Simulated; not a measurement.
Sensitivity of the gradients in SiO2 to the input

Cell: a Materials Project structure (computed, not necessarily an observed phase).

Space group Cm (No. 8); a = 10.4181, b = 15.1207, c = 8.9316 Å, β = 105.48°.

```
site  Wyckoff  site symmetry       x       y       z
 Si1       4b              1  0.4001  0.3984  0.6920
 Si3       4b              1  0.1940  0.8972  0.6700
 Si4       4b              1  0.3538  0.2431  0.8963
 Si5       4b              1  0.8003  0.1014  0.3308
 Si6       4b              1  0.6495  0.7551  0.1065
 Si7       4b              1  0.5961  0.6023  0.3127
 O13       4b              1  0.6498  0.6621  0.1946
 O14       2a              m  0.7550  0.0000  0.2917
 O15       4b              1  0.2575  0.7511  0.0087
 O16       2a              m  0.2340  0.0000  0.6990
 O17       4b              1  0.5568  0.3781  0.7167
 O18       4b              1  0.5043  0.2247  0.9945
 O20       2a              m  0.8800  0.0000  0.7358
 O21       4b              1  0.4385  0.3803  0.2862
 O23       4b              1  0.8201  0.8799  0.5135
 O26       4b              1  0.3437  0.6643  0.8042
 O27       4b              1  0.1749  0.8730  0.4893
 O29       4b              1  0.6873  0.1659  0.2318
 O31       2a              m  0.1216  0.0000  0.2790
 O34       4b              1  0.3101  0.8371  0.7747
```

One atom of each set is listed; the run and its k-mesh use a cell of 36 atoms with edges of 9.18, 9.18, 8.93 Å.

Reference run. All values are calculated (DFT, PBE, plane waves and PAW, scalar-relativistic, 420 eV cutoff, Γ-centred 3×3×3 k-points, Fermi–Dirac smearing 0.02 eV), not measured.

(1) The input is changed as follows: `basis.ecutrho_ratio`: not typed → 12. What happens to V_zz (10²¹ V/m²) and η?

Results:

(1) 

| site | V_zz reference | η reference | V_zz changed | η changed |
| --- | --- | --- | --- | --- |
| Si1 | -1.06 | 0.33 | -1.06 | 0.33 |
| Si3 | -1.07 | 0.44 | -1.07 | 0.44 |
| Si6 | -0.54 | 0.83 | -0.54 | 0.82 |
| O14 | 9.21 | 0.25 | 9.22 | 0.25 |
| O15 | 10.31 | 0.03 | 10.31 | 0.03 |
| O16 | 9.49 | 0.20 | 9.49 | 0.20 |
| O17 | 9.31 | 0.22 | 9.31 | 0.22 |
| O18 | 9.95 | 0.04 | 9.95 | 0.04 |
| O27 | 9.22 | 0.25 | 9.22 | 0.25 |
| O29 | 9.52 | 0.14 | 9.53 | 0.14 |
| O31 | 9.34 | 0.22 | 9.34 | 0.22 |
| O34 | 9.57 | 0.13 | 9.58 | 0.13 |

No V_zz moves by more than 0.01. The table leaves out 8 of the 20 sites, with |V_zz| up to 9.51; their tensors move by 0.01 at most along any direction. The statements above cover all sites. SCF iterations: 7 and 7.

On the reference run: The largest force is 0.4 eV/Å, so the atoms aren't at the calculated equilibrium and relaxing them would move these values.

Run times: of two timed runs behind this (inputs of 36 atoms), the shorter took 2.6 min of wall time and the longer 2.7 min, on one thread of Arm Neoverse V2. Launch command: `dft run input.yaml --threads 1 --pin off --max-ram 3072MiB --backend cpu --events-out ev --progress --plain --runs-dir out`. The hosts were shared, and the program was a development build.
